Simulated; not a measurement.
Sn2S3: S-33 nuclear quadrupole resonance

Cell: an entry of the Crystallography Open Database (COD), ions relaxed with PBE at fixed cell.

Space group Pnma (No. 62); a = 8.8640, b = 3.7470, c = 14.0200 Å.

```
site  Wyckoff  site symmetry       x       y       z
 Sn1       4c            .m.  0.1663  0.2500  0.9478
 Sn5       4c            .m.  0.4902  0.7500  0.8303
  S9       4c            .m.  0.2891  0.2500  0.7857
 S13       4c            .m.  0.9806  0.7500  0.8919
 S17       4c            .m.  0.3426  0.7500  0.0059
```

One atom of each set is listed.

All values are calculated (DFT, PBE, plane waves and PAW, scalar-relativistic, 420 eV cutoff, Γ-centred 4×9×3 k-points, Fermi–Dirac smearing 0.02 eV), not measured.

S-33: I = 3/2, Q = -69.40 mb (year-2017 value). Static lattice, zero field.

**Question.** At which frequencies do the S-33 NQR lines lie?

**Answer.** For I = 3/2 there is one line, ν = (|C_Q|/2)(1 + η²/3)^½.

| site | atoms | V_zz (10²¹ V/m²) | C_Q (MHz) | η | line frequencies (MHz) |
| --- | --- | --- | --- | --- | --- |
| S9 | 4 | 5.27 | -8.85 | 0.05 | 4.43 |
| S13 | 4 | -3.75 | 6.29 | 0.31 | 3.19 |
| S17 | 4 | -5.61 | 9.41 | 0.90 | 5.30 |

Without spin–orbit coupling (the program notes it for Sn) the gradients can shift by some per cent, and by up to a factor of two, as the program warns.

Time and hardware: the run behind this (20 atoms in its input) took 2.9 min of wall time on 4 threads of Arm Neoverse V1, with a peak memory of 2.2 GiB. The command was `dft run input.yaml --threads 4 --pin off --max-ram 8192MiB --backend cpu --events-out ev --progress --plain --runs-dir out`. The host was shared, and the program was a development build.
